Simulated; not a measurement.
**Calculated quadrupolar parameters for Na2CdCl4**

The cell is a computed structure from the Materials Project (it need not be an observed phase).

Space group Pbam (No. 55); a = 7.0048, b = 11.9426, c = 3.9302 Å.

```csv
site,Wyckoff,site symmetry,x,y,z
Na,4h,..m,0.0880,0.6835,0.5000
Cd,2a,..2/m,0.5000,0.5000,0.0000
Cl7,4h,..m,0.7480,0.5438,0.5000
Cl9,4g,..m,0.1259,0.2044,0.0000
```

One atom of each set is listed.

Level of theory: DFT, PBE, plane waves and PAW, scalar-relativistic, 420 eV cutoff, Γ-centred 4×3×7 k-points, Fermi–Dirac smearing 0.02 eV.

C_Q = eQV_zz/h, which is 24.18 MHz for Q = 1 b and V_zz = 10²¹ V/m²; η = (V_xx − V_yy)/V_zz.

²³Na: I = 3/2, Q = 104.0 mb; Cl-35: I = 3/2, Q = -81.12 mb. Nuclear quadrupole moments: year-2017 set (Pyykkö).

| site | atoms | first shell | V_xx, V_yy, V_zz (10²¹ V/m²) | η | C_Q (MHz) |
| --- | --- | --- | --- | --- | --- |
| Na | 4 | 7 Cl at 2.81–3.44 Å; also 2 Na at 3.85 Å | -0.039, -0.37, 0.41 | 0.81 | 1.02 |
| Cd | 2 | 6 Cl at 2.60–2.67 Å | 0.71, 2.99, -3.70 | 0.62 | – |
| Cl7 | 4 | 2 Cd at 2.67 Å, 2 Na at 2.91–2.95 Å | 2.31, 3.83, -6.14 | 0.25 | 12.0 |
| Cl9 | 4 | 1 Cd at 2.60 Å, 4 Na at 2.81–2.82 Å | -2.75, -2.92, 5.67 | 0.03 | -11.1 |

At Cl9 V_zz points along its shortest bond, to Cd (within 3°).

Cd has no stable isotope with a ground-state quadrupole moment in the table, so no C_Q is given.

Without spin–orbit coupling (the program notes it for Cd) the gradients can shift by some per cent, and by up to a factor of two, as the program warns.

Hardware: 1 thread of Arm Neoverse V1 (aarch64; 8 cores open to the job, memory cap 2.5 GiB, no GPU), a shared host with a load of 0.8 a core. Wall time 52 s, CPU time 52 s, peak memory 0.79 GiB.
